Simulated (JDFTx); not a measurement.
Input of a JDFTx 1.7.0 (patched build) run:

The input NbC.in:

```
lattice \
    0.0000000000     2.2345500000     2.2345500000 \
    2.2345500000     0.0000000000     2.2345500000 \
    2.2345500000     2.2345500000     0.0000000000
latt-scale 1.889726124626 1.889726124626 1.889726124626
coords-type Lattice
ion Nb     0.0000000000     0.0000000000     0.0000000000 1
ion C      0.5000000000     0.5000000000     0.5000000000 1

ion-species pseudo/Nb.upf
ion-species pseudo/C.upf
elec-cutoff 41 328
elec-ex-corr gga-x-b88 gga-c-lyp
kpoint-folding 10 10 10
elec-smearing Fermi 0.0018374661
elec-n-bands 14
electronic-SCF nIterations 100 energyDiffThreshold 1e-09
electronic-minimize nIterations 30 energyDiffThreshold 1e-7
converge-empty-states yes
forces-output-coords Cartesian

dump-name run.$VAR
dump End Ecomponents EigStats BandEigs Kpoints Forces Stress ElecDensity
```

Potentials or basis: PseudoDojo-SR-PBE-0.5-standard with smoothed tails.

Command:

```bash
$ jdftx -c 1 -i NbC.in -o NbC.out
```

Predict the pressure.

14.9 GPa.

Predict the Loewdin charges.

Nb +0.71; C -0.67 e.

Estimate the band gap on the k mesh.

none (metal or under the smearing width).

Caveat: the potentials were made for another functional, which shifts forces and pressure.

Time and hardware: the BLYP single point behind this (2 atoms in its input) took 43 s of wall time on one thread of Arm Neoverse V2. The host was shared with other jobs.
